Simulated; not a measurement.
## From HfW2 to ZrW2

Method: DFT PBE, scalar-relativistic, plane waves, PAW. All cells share a 420 eV cutoff and Γ-centred k meshes spaced at most about 0.3 Å⁻¹ (about 0.25 or finer for metals, 2π included). No spin polarisation.

Formation energies are uncorrected and refer to the elements' standard structures at the same level.

HfW2 in the cubic Laves (C15) type (Fd-3m (No. 227); COD) has a = 7.619 Å, 18.43 Å³/atom, shortest distance 2.69 Å (W–W), formation energy -0.16 eV/atom, no gap on its mesh:

```cif
data_structure
_symmetry_space_group_name_H-M 'Fd-3m:1'
_symmetry_Int_Tables_number 227
_cell_length_a 7.6188
_cell_length_b 7.6188
_cell_length_c 7.6188
_cell_angle_alpha 90.000
_cell_angle_beta 90.000
_cell_angle_gamma 90.000
_cell_volume 442.24
loop_
_atom_site_label
_atom_site_type_symbol
_atom_site_symmetry_multiplicity
_atom_site_Wyckoff_symbol
_atom_site_fract_x
_atom_site_fract_y
_atom_site_fract_z
_atom_site_occupancy
Hf1 Hf 8 b 0.00000 0.00000 0.50000 1
W1 W 16 c 0.12500 0.12500 0.12500 1
```

Task: The element Zr takes the place of Hf, and the cell is relaxed in the same type. What changes?

Result: ZrW2 (COD) has a = 7.654 Å, 18.68 Å³/atom, shortest distance 2.71 Å (W–W), formation energy -0.14 eV/atom, no gap on its mesh. The volume per atom changes by +1.4 % and the formation energy by +0.02 eV/atom (from unrounded values). The covalent radius goes from 1.75 Å (Hf) to 1.75 Å (Zr), a change of +0.00 Å, and the nearest contact of that site goes from 3.16 Å (Hf–W) to 3.17 Å (Zr–W); the electronegativity goes from 1.30 to 1.33.

```
CELL_PARAMETERS angstrom
0.00000 3.82704 3.82704
3.82704 0.00000 3.82704
3.82704 3.82704 0.00000
ATOMIC_POSITIONS crystal
Zr 0.75000 0.75000 0.75000
Zr 0.50000 0.50000 0.50000
W 0.12500 0.12500 0.62500
W 0.12500 0.62500 0.12500
W 0.62500 0.12500 0.12500
W 0.12500 0.12500 0.12500
```

Spin–orbit coupling, which can matter for Hf and W, is left out. A negative formation energy doesn't yet make a cell stable against other compositions.
